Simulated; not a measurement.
# ScTe: frozen-core PAW against all-electron methods

```
Sc Te
1.0
     4.12200    0.00000    0.00000
    -2.06100    3.56976    0.00000
     0.00000    0.00000    6.73500
Sc Te
2 2
Cartesian
  0.0000 0.0000 0.0000
  0.0000 0.0000 3.3675
  0.0000 2.3798 1.6838
  2.0610 1.1899 5.0513
```

Atoms are numbered in the order listed.

The cell is COD entry 9008917, as deposited and not checked against the literature; nothing was relaxed. It is an old determination, and later ones may differ.

Spin–orbit coupling is left out, though it moves levels of the heavy atoms by tenths of an eV or more.

All numbers are computed: DFT, PBE, PAW with the program's default frozen-core files, scalar-relativistic; DFT, PBE, all-electron PAW with datasets made for the crystal, scalar-relativistic; DFT, PBE, all-electron LAPW, scalar-relativistic.

For PAW: a Γ-centred 10×10×6 k mesh, Fermi–Dirac smearing of 0.03 eV, cutoff 420 eV, no spin polarisation. The crystal-made all-electron datasets (AE datasets) take a cutoff of 240 eV at this cell. LAPW targets a basis error of 0.5 meV/atom. The runs share mesh, smearing and spin set-up. Plane-wave (PAW) pressures include the program's estimate of the Pulay term.

Stress and pressure are positive in compression.

Spin–orbit coupling is left out, which moves gradients at and beside heavy atoms by some per cent and at worst by a factor of two.

In a metal, gradients converge slowly with the k mesh: the values move by tens of per cent from one mesh to another, at times in sign, so only the comparison on one mesh counts.

Levels count from the Fermi level.

```csv
quantity,PAW,AE datasets,LAPW
pressure (GPa),2.96,2.96,2.96
stress xx (GPa),2.56,2.57,2.57
stress zz (GPa),3.74,3.75,3.75
highest filled level at A (eV),-2.912,-2.912,-2.911
lowest empty level at A (eV),0.477,0.477,0.477
highest filled level at L (eV),-0.379,-0.379,-0.379
lowest empty level at L (eV),1.384,1.384,1.384
highest filled level at Γ (eV),-0.026,-0.026,-0.026
lowest empty level at Γ (eV),0.115,0.115,0.115
field gradient Vzz at Sc1 (10²¹ V/m²),-3.06,-3.13,–
field gradient Vzz at Te3 (10²¹ V/m²),1.81,1.79,–
```

PAW's pressure differs from the LAPW value by about 0.01 GPa or less. Datasets made for the crystal and LAPW share parts of one code, so their agreement isn't an independent check.

Cost: 3 timed runs behind this (inputs of 4 atoms) needed 52 s to 2.5 min of wall time each, on one thread (processor not recorded). Launch command: `dft run input.yaml --threads 1 --pin off --max-ram 3072MiB --backend cpu --events-out ev --progress --plain --runs-dir out`. The program was a development build.
